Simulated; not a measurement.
TiPt under changes of volume

One of the cells (16.261 Å³/atom); the others are scaled copies at fixed shape and fractional positions:

```xyz
2
Lattice="3.1920 0.0000 0.0000 0.0000 3.1920 0.0000 0.0000 0.0000 3.1920" Properties=species:S:1:pos:R:3 pbc="T T T"
Pt    0.0000    0.0000    0.0000
Ti    1.5960    1.5960    1.5960
```

* Program: an electronic-structure code
* Functional: PBEsol
* Potentials or basis: all-electron LAPW, scalar-relativistic
* Cutoff: 254 eV (chosen from the basis error)
* Basis error allowed: 0.001 eV/atom
* k mesh: 8 × 8 × 8
* Occupations: fermi-dirac, width 0.05 eV
* Spin: no spin polarisation

| volume (Å³/atom) | energy over the lowest point (meV/atom) | pressure (GPa) |
| --- | --- | --- |
| 15.286 | 1.16 | 2.8 |
| 15.611 | 0.00 | -1.5 |
| 15.936 | 7.10 | -5.4 |
| 16.261 | 21.57 | -8.8 |
| 16.587 | 42.59 | -11.8 |
| 16.912 | 69.43 | -14.5 |
| 17.237 | ? | ? |

**Question.** What does the run at 17.237 Å³/atom give?

**Answer.** Energy over the lowest point 101.42 meV/atom; pressure -16.9 GPa.

Worked out: A Birch-Murnaghan fit of order 3 (a polynomial in V^(-2/3)) to the other rows has its minimum at 15.49 Å³/atom with B0 = V·E''(V) = 202 GPa and B' = 4.6. It gives 101.42 meV/atom at 17.237 Å³/atom, against the run's 101.42, and -dE/dV = -16.9 GPa, against -16.9.

Energies are extrapolated to zero smearing.

Cost: 7 timed runs behind this (PBEsol single point; inputs of 2 atoms) took 28 to 35 s of wall time each (median 30 s), on one thread of Intel Xeon at 2.5 GHz (Skylake/Cascade Lake). Launch command: `dft run input.yaml --threads 1 --pin off --max-ram 3072MiB --backend cpu --events-out ev --progress --plain --runs-dir out`. The hosts were shared, so the times are rough. The program was a development build.
